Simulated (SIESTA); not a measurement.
Crystal: PtS.

```xyz
4
Lattice="3.4945 0.0000 0.0000 0.0000 3.4945 0.0000 0.0000 0.0000 6.1163" Properties=species:S:1:pos:R:3 pbc="T T T"
Pt    0.0000    1.7472    0.0000
Pt    1.7472    0.0000    3.0581
S     0.0000    0.0000    1.5291
S     0.0000    0.0000    4.5872
```

The cell comes from a database or a generator and needn't be the stable form of this composition.

Program: SIESTA 5.4.2. Alike in all runs: no spin polarisation; cell as given; k mesh 8 × 8 × 5; smearing fermi-dirac 0.05 eV; grid cutoff 800 Ry; energy shift 0.003 Ry.

Problem. Order these runs on this cell by their pressure, lowest first.
A. level vdW-DF-cx; potentials or basis PseudoDojo 0.4 standard (PBE files), DZP (energy shift 0.003 Ry; two zetas on semicore shells)
B. level BLYP; potentials or basis PseudoDojo 0.4 standard (PBE files), DZP (energy shift 0.003 Ry; two zetas on semicore shells)
C. level LDA; potentials or basis PseudoDojo 0.4 standard (LDA files), DZP (energy shift 0.003 Ry; two zetas on semicore shells)
D. level PBE; potentials or basis PseudoDojo 0.4 standard (PBE files), DZP (energy shift 0.003 Ry; two zetas on semicore shells)
E. level PBEsol; potentials or basis PseudoDojo 0.4 standard (PBEsol files), DZP (energy shift 0.003 Ry; two zetas on semicore shells)

Solution. C (-4.0 GPa), E (-0.9 GPa), A (1.0 GPa), D (4.6 GPa), B (12.6 GPa).

Caveats: short orbitals over semicore shells can move pressures by several GPa; the basis of atomic orbitals isn't converged, which shifts pressures, moduli and gaps; the potentials were made for another functional, which shifts forces and pressure (some runs).

Wall-clock times with 4 atoms in the input: LDA band structure, 48 s; PBEsol band structure, 50 s; BLYP band structure, 54 s; PBE single point, 60 s; vdW-DF-cx band structure, 89 s. They ran on one thread of Arm Neoverse V1 or Arm Neoverse V2. Launch command of the longest: `siesta < PtS.fdf > PtS.out 2>&1`. Each time covers all that its run computed. The hosts were shared, so the times are rough.
